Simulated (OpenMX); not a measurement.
# Sb (Im-3m) in OpenMX: equation of state

How stiff is Sb in PBE, and what volume does it want? The cell is scaled to several volumes.

Program: OpenMX 3.8.5. These are calculated values, not measurements. Logs are shortened: lines on timing, memory, paths and dates and some standing lists are left out, and cuts for length are marked.

## (1) Starting point

The structure is cubic, space group Im-3m (No. 229). The conventional cell has a = 3.743 Å, b = 3.743 Å, c = 3.743 Å, α = 90.00°, β = 90.00°, γ = 90.00°. Sb (site symmetry m-3m) has 8 Sb at 3.24 Å as nearest neighbours.

This isn't the form of Sb at room conditions, which is rhombohedral.

## (2) Single point, PBE, 25.69 Å³/atom (volume scaled by 0.98)

The input, Sb.dat:

```
System.CurrrentDirectory             ./
System.Name                          Sb
DATA.PATH                            ./DFT_DATA13
level.of.stdout                      1
level.of.fileout                     0
Species.Number                       1
<Definition.of.Atomic.Species
  Sb  Sb7.0-s3p2d2           Sb_PBE13
Definition.of.Atomic.Species>

Atoms.Number                         1
Atoms.SpeciesAndCoordinates.Unit     FRAC
<Atoms.SpeciesAndCoordinates
    1  Sb    0.0000000000    0.0000000000    0.0000000000   7.500  7.500
Atoms.SpeciesAndCoordinates>

Atoms.UnitVectors.Unit               Ang
<Atoms.UnitVectors
    -1.8587811731    1.8587811731    1.8587811731
     1.8587811731   -1.8587811731    1.8587811731
     1.8587811731    1.8587811731   -1.8587811731
Atoms.UnitVectors>

scf.XcType                           GGA-PBE
scf.SpinPolarization                 off
scf.ElectronicTemperature            580.226
scf.maxIter                          100
scf.EigenvalueSolver                 band
scf.Kgrid                            11 11 11
scf.Mixing.Type                      rmm-diisk
scf.Init.Mixing.Weight               0.05
scf.Min.Mixing.Weight                0.001
scf.Max.Mixing.Weight                0.3
scf.Mixing.History                   25
scf.Mixing.StartPulay                8
scf.criterion                        1.0e-8
MD.Type                              nomd
scf.Ngrid                            36 36 36
scf.energycutoff                     500.0
```

Potentials or basis: OpenMX 2013 PBE set, Sb7.0-s3p2d2, fixed grid of 36 × 36 × 36 points.

Command:

```sh
openmx Sb.dat -nt 1 > Sb.std
```

Sb.out:

```text
Required cutoff energy (Ryd) for 3D-grids = 518.3470
      Used cutoff energy (Ryd) for 3D-grids = 518.3470, 518.3470, 518.3470
  Num. of grids of a-, b-, and c-axes = 36, 36, 36

  Num.Grid1.    36
  Num.Grid2.    36
  Num.Grid3.    36

  Cell_Volume =    173.356964453450 (Bohr^3)
  GridVol     =      0.003715641385 (Bohr^3)
  Cell vectors (bohr) of the grid cell (gtv)
    gtv_a = -0.097571863608,  0.097571863608,  0.097571863608
    gtv_b =  0.097571863608, -0.097571863608,  0.097571863608
    gtv_c =  0.097571863608,  0.097571863608, -0.097571863608
    |gtv_a| =  0.168999425158
    |gtv_b| =  0.168999425158
    |gtv_c| =  0.168999425158

***********************************************************

***********************************************************
                  SCF history at MD= 1
***********************************************************

   SCF=   1  NormRD=  1.000000000000  Uele= -13.630593803622
   SCF=   2  NormRD=  0.179142315123  Uele= -13.644179625947
   SCF=   3  NormRD=  0.168445489005  Uele= -13.656362673263
   SCF=   4  NormRD=  0.110672808660  Uele= -13.722440725374
   SCF=   5  NormRD=  0.073780318748  Uele= -13.763290984614
   SCF=   6  NormRD=  0.049844665453  Uele= -13.788616694945
   SCF=   7  NormRD=  0.034065444554  Uele= -13.804364495845
   SCF=   8  NormRD=  0.023504732009  Uele= -13.814188092106
   SCF=   9  NormRD=  0.001503165307  Uele= -13.831562185457
   SCF=  10  NormRD=  0.000026381421  Uele= -13.830967439584
   SCF=  11  NormRD=  0.000001572109  Uele= -13.830972055670
   SCF=  12  NormRD=  0.000000368286  Uele= -13.830971186969
   SCF=  13  NormRD=  0.000000022587  Uele= -13.830971022630
   SCF=  14  NormRD=  0.000000005239  Uele= -13.830971005684
   SCF=  15  NormRD=  0.000000000060  Uele= -13.830971008871

***********************************************************
        Total energy (Hartree) at MD = 1
***********************************************************

  Uele.        -13.830971008871

  Ukin.         57.257941733766
  UH0.        -755.060058744953
  UH1.           0.000850739420
  Una.         -43.533628664032
  Unl.         -13.658515568965
  Uxc0.         -8.639390078761
  Uxc1.         -8.639390078761
  Ucore.       685.620173802856
  Uhub.          0.000000000000
  Ucs.           0.000000000000
  Uzs.           0.000000000000
  Uzo.           0.000000000000
  Uef.           0.000000000000
  UvdW           0.000000000000
  Utot.        -86.652016859430

  Note:

  Utot = Ukin+UH0+UH1+Una+Unl+Uxc0+Uxc1+Ucore+Uhub+Ucs+Uzs+Uzo+Uef+UvdW

  Uene:   band energy
  Ukin:   kinetic energy
  UH0:    electric part of screened Coulomb energy
  UH1:    difference electron-electron Coulomb energy
  Una:    neutral atom potential energy
  Unl:    non-local potential energy
  Uxc0:   exchange-correlation energy for alpha spin
  Uxc1:   exchange-correlation energy for beta spin
  Ucore:  core-core Coulomb energy
  Uhub:   LDA+U energy
  Ucs:    constraint energy for spin orientation
  Uzs:    Zeeman term for spin magnetic moment
  Uzo:    Zeeman term for orbital magnetic moment
  Uef:    electric energy by electric field
  UvdW:   semi-empirical vdW energy

  (see also PRB 72, 045121(2005) for the energy contributions)

  Chemical potential (Hartree)      -0.136380216957

***********************************************************
           Eigenvalues (Hartree) of SCF KS-eq.
***********************************************************

   Chemical Potential (Hatree) =  -0.13638021695721
   Number of States            =  14.99999999999994
   Eigenvalues
              Up-spin           Down-spin

   kloop=0
   k1=  -0.45454 k2=  -0.45455 k3=  -0.45454

    1   -1.21540659907248  -1.21540659907248
    2   -1.21540659308661  -1.21540659308661
    3   -1.21171405863583  -1.21171405863583
    4   -1.21061139244154  -1.21061139244154
    5   -1.21061135846589  -1.21061135846589
    6   -0.36697838932370  -0.36697838932370
    7   -0.23576112205415  -0.23576112205415
    8   -0.23576011998057  -0.23576011998057
    9   -0.16924287519236  -0.16924287519236
   10    0.00362404019426   0.00362404019426
   11    0.00362497819334   0.00362497819334
   12    0.54533493489247   0.54533493489247
   13    0.77168533549372   0.77168533549372
   14    0.77169231354664   0.77169231354664
   15    0.88672849437426   0.88672849437426
   [... 4 higher levels ...]

   kloop=1
   k1=  -0.45454 k2=  -0.45455 k3=  -0.36363

    1   -1.21495595551730  -1.21495595551730
    2   -1.21471700386055  -1.21471700386055
    3   -1.21282204129873  -1.21282204129873
    4   -1.21104884740517  -1.21104884740517
    5   -1.21047367571053  -1.21047367571053
    6   -0.39909180923143  -0.39909180923143
    7   -0.27641718678537  -0.27641718678537
    8   -0.22541958420288  -0.22541958420288
    9   -0.11391969061914  -0.11391969061914
   10    0.04849140258777   0.04849140258777
   11    0.08149234295844   0.08149234295844
   12    0.38329402446036   0.38329402446036
   13    0.57101128319998   0.57101128319998
   14    0.85420020804878   0.85420020804878
   15    0.89675600203631   0.89675600203631
   [... 4 higher levels ...]

   [... 663 further k-points ...]

   kloop=665
   k1=   0.00000 k2=  -0.00000 k3=   0.00000

    1   -1.21561887791489  -1.21561887791489
    2   -1.21517952676380  -1.21517952676380
    3   -1.21517949780621  -1.21517949780621
    4   -1.21245305939131  -1.21245305939131
    5   -1.21245304775207  -1.21245304775207
    6   -0.62845784745330  -0.62845784745330
    7    0.07329734868560   0.07329734868560
    8    0.07356243700711   0.07356243700711
    9    0.07356246900970   0.07356246900970
   10    0.30454902660537   0.30454902660537
   11    0.30506980520078   0.30506980520078
   12    0.30506984401653   0.30506984401653
   13    0.35483288288267   0.35483288288267
   14    0.42357182056931   0.42357182056931
   15    0.42357186180984   0.42357186180984
   [... 4 higher levels ...]

***********************************************************
                   Mulliken populations
***********************************************************

  Total spin moment (muB)   0.000000000

                    Up spin      Down spin     Sum           Diff
      1   Sb      7.500000000  7.500000000  15.000000000   0.000000000

 Sum of MulP: up   =     7.50000 down          =     7.50000
              total=    15.00000 ideal(neutral)=    15.00000

  Decomposed Mulliken populations

    1   Sb          Up spin      Down spin     Sum           Diff
            multiple
  s           0    0.908198240  0.908198240   1.816396480   0.000000000
   sum over m      0.908198240  0.908198240   1.816396480   0.000000000
  s           1    0.052803579  0.052803579   0.105607159   0.000000000
   sum over m      0.052803579  0.052803579   0.105607159   0.000000000
  s           2   -0.000416127 -0.000416127  -0.000832254   0.000000000
   sum over m     -0.000416127 -0.000416127  -0.000832254   0.000000000
   sum over m+mul  0.960585692  0.960585692   1.921171385   0.000000000
  px          0    0.409854408  0.409854408   0.819708816   0.000000000
  py          0    0.409854320  0.409854320   0.819708640   0.000000000
  pz          0    0.409854400  0.409854400   0.819708799   0.000000000
   sum over m      1.229563127  1.229563127   2.459126255   0.000000000
  px          1   -0.008773452 -0.008773452  -0.017546903   0.000000000
  py          1   -0.008773454 -0.008773454  -0.017546908   0.000000000
  pz          1   -0.008773460 -0.008773460  -0.017546919   0.000000000
   sum over m     -0.026320365 -0.026320365  -0.052640731   0.000000000
   sum over m+mul  1.203242762  1.203242762   2.406485524   0.000000000
  d3z^2-r^2   0    1.000133016  1.000133016   2.000266031   0.000000000
  dx^2-y^2    0    1.000133015  1.000133015   2.000266030   0.000000000
  dxy         0    0.999636330  0.999636330   1.999272659   0.000000000
  dxz         0    0.999636330  0.999636330   1.999272660   0.000000000
  dyz         0    0.999636330  0.999636330   1.999272660   0.000000000
   sum over m      4.999175020  4.999175020   9.998350040   0.000000000
  d3z^2-r^2   1    0.050245401  0.050245401   0.100490802   0.000000000
  dx^2-y^2    1    0.050245382  0.050245382   0.100490764   0.000000000
  dxy         1    0.078835263  0.078835263   0.157670526   0.000000000
  dxz         1    0.078835187  0.078835187   0.157670374   0.000000000
  dyz         1    0.078835293  0.078835293   0.157670585   0.000000000
   sum over m      0.336996525  0.336996525   0.673993051   0.000000000
   sum over m+mul  5.336171545  5.336171545  10.672343091   0.000000000

***********************************************************
       xyz-coordinates (Ang) and forces (Hartree/Bohr)
***********************************************************

<coordinates.forces
  1
    1    Sb     0.00000   0.00000   0.00000   0.000000000000  0.000000000000 -0.000000000000
coordinates.forces>

***********************************************************
       Fractional coordinates of the final structure
***********************************************************

     1     Sb     0.00000000000000   0.00000000000000   0.00000000000000
```

Sb.std:

```text
*******************************************************
 Welcome to OpenMX   Ver. 3.8.5
 Copyright (C), 2002-2014, T. Ozaki
 OpenMX comes with ABSOLUTELY NO WARRANTY.
 This is free software, and you are welcome to
 redistribute it under the constitution of the GNU-GPL.
*******************************************************
[... 190 lines left out ...]
  Uzs   =       0.000000000000
  Uzo   =       0.000000000000
  Uef   =       0.000000000000
  UvdW  =       0.000000000000
  Utot  =     -86.652016859430

*******************************************************
             MD or geometry opt. at MD = 1
*******************************************************

outputting data on grids to files...

The calculation was normally finished.
```

It took 33 s on 1 thread of Arm Neoverse V1, shared host; peak memory 0.51 GiB.

Results:

| Property | Result |
| --- | --- |
| Free energy | -2357.9248 eV |
| Band gap on the k mesh | none (metal or under the smearing width) |

Caveat: the basis has few d functions beyond the semicore shells, which can make volumes several per cent too large; the basis of atomic orbitals isn't converged, which shifts pressures, moduli and gaps.

(Part 1 of 2 ends here.)
